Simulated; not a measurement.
HfCo (Pm-3m); start Co3↑ Co4↓.

```xyz
4
Lattice="0.0000 3.1640 3.1640 3.1640 0.0000 0.0000 0.0000 3.1640 -3.1640" Properties=species:S:1:pos:R:3 pbc="T T T"
Hf    1.5820    1.5820    1.5820
Hf    1.5820    1.5820   -1.5820
Co    0.0000    0.0000    0.0000
Co    0.0000    3.1640    0.0000
```

The geometry is a structure as deposited in COD, repeated to hold the magnetic orders, held fixed and not relaxed.

Functional, mesh and filling: PBE, 6×8×6 k mesh, Fermi–Dirac smearing of 0.05 eV. LAPW is all-electron LAPW. Site moments are integrated in spheres about the atoms. Start moments (μB): Co3 1.1, Co4 -1.1.

The self-consistent cycle went as follows.

| iteration | Harris–Foulkes energy less the last (meV) | density residual (eV) | M (μB) | ∫|m| (μB) |
| --- | --- | --- | --- | --- |
| 1 | -2782.744 | 9.2e+00 | 0.0000 | 0.7969 |
| 2 | -7066.974 | 1.4e+01 | 0.0000 | 1.9614 |
| 3 | -712.462 | 3.3e+00 | 0.0000 | 1.1772 |
| 4 | -12.353 | 4.8e-02 | 0.0000 | 1.6070 |
| 5 | -9.962 | 2.4e-01 | 0.0000 | 1.4658 |
| 6 | 0.592 | 4.1e-03 | 0.0000 | 1.5546 |
| 7 | -0.154 | 3.8e-03 | 0.0000 | 1.5359 |
| 8 | -0.108 | 6.0e-03 | 0.0000 | 1.5342 |
| 9 | -2.046 | 4.2e-03 | 0.0000 | 1.5798 |
| 10 | 0.413 | 3.2e-03 | 0.0000 | 1.5427 |
| 11 | 0.671 | 7.9e-04 | 0.0000 | 1.5553 |
| 12 | 0.563 | 1.6e-04 | 0.0000 | 1.5708 |
| 13 | 0.460 | 1.3e-04 | 0.0000 | 1.5849 |
| 14 | 0.298 | 2.0e-04 | 0.0000 | 1.6052 |
| 15 | 0.019 | 2.3e-05 | 0.0000 | 1.6530 |
| 16 | 0.001 | 5.6e-06 | 0.0000 | 1.6647 |
| 17 | 0.000 | 2.7e-07 | 0.0000 | 1.6638 |
| 18 | 0.000 | 2.6e-08 | 0.0000 | 1.6651 |
| 19 | 0.000 | 7.3e-07 | 0.0000 | 1.6661 |
| 20 | 0.000 | 1.4e-08 | 0.0000 | 1.6660 |

Site moments (μB): Hf1 0.00, Hf2 0.00, Co3 0.77, Co4 -0.77. Cell moment 0.00 μB.

The runs typed with the search for lower states off end where their start leads. Spin–orbit coupling is left out although heavy atoms are present. None of this fixes the real material's magnetic order: only patterns that fit the cell were computed, at zero temperature, with a functional that can overstate moments.

Run time: the run behind this (4 atoms in its input) took 68 s of wall time on 2 threads of Arm Neoverse V2, with a peak memory of 1.2 GiB. Command: `dft run input.yaml --threads 2 --pin off --max-ram 6144MiB --backend cpu --events-out ev --progress --plain --runs-dir out`. The host was shared, so the time is rough. The program was a development build.
